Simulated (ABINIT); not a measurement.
Input of an ABINIT 10.8.3 (patched build) run:

Contents of run.abi:

```
# Pseudopotentials
pp_dirpath "./"
pseudos "In.hgh, Y.hgh"

# Structure
acell 3*1.0 Angstrom
rprim
     3.5424350136     0.0000000000     0.0000000000
     0.0000000000     3.5424350136     0.0000000000
     0.0000000000     0.0000000000     4.1949607700
ntypat 2
znucl 49 39
natom 2
typat 1 2
xred
     0.5000000000     0.5000000000     0.5000000000
     0.0000000000     0.0000000000     0.0000000000

# Plane-wave basis
ecut 15.0

# k points
kptopt 1
ngkpt 6 6 4
nshiftk 1
shiftk 0.0 0.0 0.0

# Exchange and correlation
ixc 7

# Bands and occupations
nband 7
occopt 3
tsmear 0.05 eV

# SCF cycle
nstep 100
tolvrs 1.0e-10

# Output
iomode 3
prtwf 0
prtden 0
prteig 0
prtebands 0
enunit 1
prtvol 2
```

Potentials or basis: HGH LDA.

The run is started by

```sh
$ abinit run.abi > log 2>&1
```

Problem. What does it give for the band gap on the k mesh?

Solution. None (metal or under the smearing width).

Problem. What does it give for the pressure?

Solution. -6.6 GPa.

Stress tensor (GPa, compression positive):
```
-7.00  0.00  0.00
 0.00 -7.00  0.00
 0.00  0.00 -5.74
```

Caveat: the k mesh is coarse (spacing up to 0.37 Å⁻¹), so the values aren't converged; HGH potentials are hard and often keep d shells in the core, so these values are rough.

Run time: the LDA single point behind this (2 atoms in its input) took 2.5 s of wall time on one thread of AMD EPYC 9R45 (Zen 5). The host was shared with other jobs.
